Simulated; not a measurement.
A (001) slab of relaxed bulk CsCl (Fm-3m, not its usual structure, 44.27 Å³/atom, gap on the mesh 4.84 eV), 3 planes in a 4×1 cell with the lowest 1 held; added atoms sit on lattice sites of the next plane. A dipole correction is on. The surface energy is the mean of the held and the free face; step energies are per length and the mean of the stripe's two steps, which run along the shortest translation of the plane; step and island energies count from the flat slab and bulk atoms.

The calculation used an electronic-structure code, DFT PBE, scalar-relativistic, plane waves, PAW.

Cutoff 420 eV, Gaussian smearing of 0.05 eV, energies at zero smearing, symmetry of each start kept, no spin polarisation.

```
            start atoms k mesh surface energy (J/m²) gap on the mesh (eV) step energy (meV/Å)
        flat slab     24   2×6×1                   0.09                  4.62                    -
stripe of 4 atoms     28   2×6×1                      -                  2.92                   83
```

Spin-orbit coupling is left out, which matters for the bands of heavy elements.

Cost: 2 runs of about 48 core-minutes in all, on Arm Neoverse V2 (shared hosts).